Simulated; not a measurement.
# B13C2: properties at the relaxed cell

One table from this session's results is given with a row withheld; the runs are named, their logs left out.

Method: DFT PBE, scalar-relativistic, plane waves, PAW.

1 further run of the same task is left out (set aside as unsound or not needed).

### The system as given

Symmetry: R-3m, No. 166, trigonal system. Conventional cell: a = 5.657 Å, b = 5.657 Å, c = 12.119 Å, α = 90.00°, β = 90.00°, γ = 120.00°. B (site symmetry -3m) has 2 C at 1.44 Å as nearest neighbours. B (site symmetry m) is surrounded by 1 C at 1.61 Å and 5 B at 1.79 to 1.82 Å. B (site symmetry m) has 6 B at 1.77 to 1.82 Å as nearest neighbours. Around C (site symmetry 3m) lie 4 B at 1.44 to 1.61 Å.

As a file:

```cif
data_structure
_symmetry_space_group_name_H-M 'P 1'
_symmetry_Int_Tables_number 1
_cell_length_a 5.1946
_cell_length_b 5.1946
_cell_length_c 5.1946
_cell_angle_alpha 65.979
_cell_angle_beta 65.979
_cell_angle_gamma 65.979
_cell_volume 111.94
loop_
_atom_site_label
_atom_site_type_symbol
_atom_site_fract_x
_atom_site_fract_y
_atom_site_fract_z
_atom_site_occupancy
B1 B 0.50000 0.50000 0.50000 1
B2 B 0.80356 0.31833 0.80356 1
B3 B 0.80356 0.80356 0.31833 1
B4 B 0.31833 0.80356 0.80356 1
B5 B 0.68167 0.19644 0.19644 1
B6 B 0.19644 0.68167 0.19644 1
B7 B 0.19644 0.19644 0.68167 1
B8 B 0.00779 0.32384 0.00779 1
B9 B 0.00779 0.00779 0.32384 1
B10 B 0.32384 0.00779 0.00779 1
B11 B 0.67616 0.99221 0.99221 1
B12 B 0.99221 0.67616 0.99221 1
B13 B 0.99221 0.99221 0.67616 1
C1 C 0.61913 0.61913 0.61913 1
C2 C 0.38087 0.38087 0.38087 1
```

It goes back to an entry of the Materials Project.

It is the result of an earlier relaxation at this level (volume 7.46 Å³/atom; gap on the mesh: none (metal)).

The first run:

Contents of input.yaml:

```yaml
crystal:
  lattice:
    - [2.8283865522, 1.6329697373, 4.0395197552]
    - [-2.8283865522, 1.6329697373, 4.0395197552]
    - [0.0, -3.2659394746, 4.0395197551]
  atoms:
    - { symbol: B, position: [0.5, 0.5, 0.5] }
    - { symbol: B, position: [0.8035575406, 0.3183252279, 0.8035575406] }
    - { symbol: B, position: [0.8035575406, 0.8035575406, 0.3183252279] }
    - { symbol: B, position: [0.3183252279, 0.8035575406, 0.8035575406] }
    - { symbol: B, position: [0.6816747721, 0.1964424594, 0.1964424594] }
    - { symbol: B, position: [0.1964424594, 0.6816747721, 0.1964424594] }
    - { symbol: B, position: [0.1964424594, 0.1964424594, 0.6816747721] }
    - { symbol: B, position: [0.0077878872, 0.323836666, 0.0077878872] }
    - { symbol: B, position: [0.0077878872, 0.0077878872, 0.323836666] }
    - { symbol: B, position: [0.323836666, 0.0077878872, 0.0077878872] }
    - { symbol: B, position: [0.676163334, 0.9922121128, 0.9922121128] }
    - { symbol: B, position: [0.9922121128, 0.676163334, 0.9922121128] }
    - { symbol: B, position: [0.9922121128, 0.9922121128, 0.676163334] }
    - { symbol: C, position: [0.6191277366, 0.6191277366, 0.6191277366] }
    - { symbol: C, position: [0.3808722634, 0.3808722634, 0.3808722634] }
basis:
  ecutwfc: 420
kpoints:
  mp_grid: { grid: [9, 9, 9] }
hamiltonian:
  xc: pbesol
scf:
  occupations: { method: gaussian, width: 0.1 }
output:
  forces: true
  stress: true
  eigenvalues: true
  write_density: true
  write_potential: true
  elf: true
  volumetric_format: npy
relax:
  adjacent_minimum: "off"
  f_tol: 0.005
  max_steps: 50
  cell: { stress_tol: 0.05 }
```

On the command line:

```sh
> dft run input.yaml --threads 4 --pin off --max-ram 10240MiB --backend cpu --events-out ev --progress --plain --runs-dir out
```

Among the steps run: Relaxing with PBEsol; Relaxing with PBE+D3(BJ); The cell under LDA; Relaxing with r2SCAN.

One of the session's tables, all rows but one given; the rest of the session is left out.

It belongs to the step «One structure, several functionals». 

```
functional  a (Å)  b (Å)  c (Å)  volume (Å³/atom)
       PBE  5.195  5.195  5.195              7.46
    PBEsol  5.171  5.171  5.171              7.37
PBE+D3(BJ)  5.160  5.160  5.160              7.32
       LDA      ?      ?      ?                 ?
    r2SCAN  5.183  5.183  5.183              7.42
```

Q: Estimate the row for LDA from the others.

**Answer.** a (Å): 5.131; b (Å): 5.131; c (Å): 5.131; volume (Å³/atom): 7.20. In the column «a (Å)» it is the lowest.

Wall time of the runs with 15 atoms in the input, where recorded: PBEsol cell relaxation, 25 s; PBE cell relaxation, 28 s; PBE+D3(BJ) cell relaxation, 35 s; LDA cell relaxation, 45 s; r2SCAN cell relaxation, 47 s. They ran on 4 threads of Arm Neoverse V2. Each time covers all that its run computed. The hosts were shared, so the times are rough. The program was a development build.
